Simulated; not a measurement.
K2Cr2AsHO10 — ⁵³Cr NMR of the central transition

Cell: a computed structure from the Materials Project (it need not be an observed phase), atoms as given.

```cif
data_K2Cr2AsHO10
_symmetry_space_group_name_H-M 'P3_2'
_symmetry_Int_Tables_number 145
_cell_length_a 7.8441
_cell_length_b 7.8441
_cell_length_c 14.7455
_cell_angle_alpha 90.000
_cell_angle_beta 90.000
_cell_angle_gamma 120.000
loop_
_atom_site_label
_atom_site_type_symbol
_atom_site_symmetry_multiplicity
_atom_site_Wyckoff_symbol
_atom_site_fract_x
_atom_site_fract_y
_atom_site_fract_z
K1 K 3 a 0.3540 0.2334 0.6800
K4 K 3 a 0.7299 0.0574 0.8522
Cr7 Cr 3 a 0.9132 0.6640 0.7638
Cr10 Cr 3 a 0.3282 0.2380 0.9404
H H 3 a 0.2967 0.6323 0.6439
As As 3 a 0.2293 0.5422 0.8355
O19 O 3 a 0.7474 0.5235 0.6900
O22 O 3 a 0.8236 0.7575 0.8351
O25 O 3 a 0.1008 0.8355 0.7103
O28 O 3 a 0.9937 0.5164 0.8314
O31 O 3 a 0.3423 0.5804 0.7358
O34 O 3 a 0.3799 0.7301 0.9097
O37 O 3 a 0.1660 0.3116 0.8814
O40 O 3 a 0.1892 0.0410 0.9992
O43 O 3 a 0.4564 0.1987 0.8650
O46 O 3 a 0.4729 0.4146 0.0085
```

One atom of each set is listed.

All values are calculated (DFT, r2SCAN, plane waves and PAW, scalar-relativistic, 500 eV cutoff, Γ-centred 4×4×2 k-points, Fermi–Dirac smearing 0.02 eV), not measured.

⁵³Cr has I = 3/2 and Q = -150.0 mb (Pyykkö 2018); at 16.4 T its Larmor frequency is ν₀ = 39.5 MHz. Only the quadrupole interaction is simulated: positions count from each site's isotropic chemical shift, and shift anisotropy, dipolar and J coupling are left out.

(1) Simulate the second-order pattern (static powder, Gaussian broadening 70 kHz) of site Cr10 (4 O at 1.63–1.86 Å).

## Answers

(1) The calculation gives C_Q = -18.1 MHz and η = 0.24, so ν_Q = 9.04 MHz and the centre of gravity lies at -5324 ppm (-211 kHz).

```tsv
offset (kHz)	height
-926.5	1
-863.4	21
-800.3	52
-737.2	60
-674.1	67
-611.1	78
-548.0	100
-484.9	95
-421.8	75
-358.7	66
-295.6	62
-232.5	59
-169.4	57
-106.3	57
-43.2	56
19.8	49
82.9	47
146.0	51
209.1	60
272.2	81
335.3	97
398.4	63
461.5	22
524.6	1
```

With ν_Q/ν₀ up to 0.23, terms beyond second order are no longer negligible.

At this cell the r2SCAN pressure is -5 GPa, so with r2SCAN the cell would shrink if it were relaxed. The entry's cell may itself be off. The largest force is 1.4 eV/Å, so the atoms aren't at the calculated equilibrium and relaxing them would move these values.

Cost: the run behind this (48 atoms in its input) took 9.1 min of wall time on one thread of Arm Neoverse V2. The command was `dft run input.yaml --threads 1 --pin off --max-ram 3072MiB --backend cpu --events-out ev --progress --plain --runs-dir out`. The host was shared, so the time is rough. The program was a development build.
